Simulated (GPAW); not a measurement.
The system is MoS2.

```xyz
3
Lattice="3.2275 0.0000 0.0000 -1.6137 2.7951 0.0000 0.0000 0.0000 6.3125" Properties=species:S:1:pos:R:3 pbc="T T T"
Mo    0.0000    0.0000    3.1562
S     1.6137    0.9317    4.7008
S     0.0000    1.8634    1.6117
```

Measurements of this composition are mostly on another form, of space group No. 194.

| Item | Value |
| --- | --- |
| Program | GPAW 26.7.0 |
| Task | relaxation of cell and atoms |
| Functional | BLYP |
| Dispersion | D3(BJ) |
| Potentials or basis | PAW data sets generated in the run's folder for this functional |
| Cutoff | 600 eV |
| Basis | pw |
| k mesh | 7 × 7 × 3 |
| Occupations | fermi-dirac, width 0.05 eV |
| Spin | no spin polarisation |

At the start: pressure -0.1 GPa; volume 18.98 Å³/atom.

Question: How do energy, volume and symmetry change on relaxing?

Answer: Over 13 steps the energy falls by 47.3 meV/atom and the volume is 16.91 Å³/atom (-10.9 %); space group P-3m1 (No. 164, to 0.05 Å).

Step by step:
```tsv
step	energy change (eV)	largest force (eV/Å)	pressure (GPa)	volume (Å³)
1	0.0000	0.5602	-0.09	56.94
2	-0.0080	0.4348	-0.77	56.94
3	-0.0280	0.0018	-2.95	56.59
4	-0.0370	0.1285	-3.37	56.11
5	-0.0670	0.4042	-3.27	53.82
6	-0.0848	0.3941	-1.61	52.02
7	-0.0981	0.1679	0.65	51.03
8	-0.1060	0.0732	1.94	50.89
9	-0.1128	0.2011	2.43	50.82
10	-0.1295	0.3503	2.67	50.53
11	-0.1378	0.2576	1.67	50.52
12	-0.1416	0.0749	0.26	50.79
13	-0.1420	0.0034	0.00	50.73
```

Final structure:
```xyz
3
Lattice="3.2314 0.0000 0.0000 -1.6157 2.7985 0.0000 0.0000 0.0000 5.6102" Properties=species:S:1:pos:R:3 pbc="T T T"
Mo    0.0000    0.0000    2.8051
S     1.6157    0.9328    4.3547
S     0.0000    1.8657    1.2555
```

Caveat: the real-space grid changes only in steps as the cell moves.

Timing: the BLYP+D3(BJ) cell relaxation behind this (3 atoms in its input) took 3 min on one thread of Arm Neoverse V1. The host was shared with other jobs.
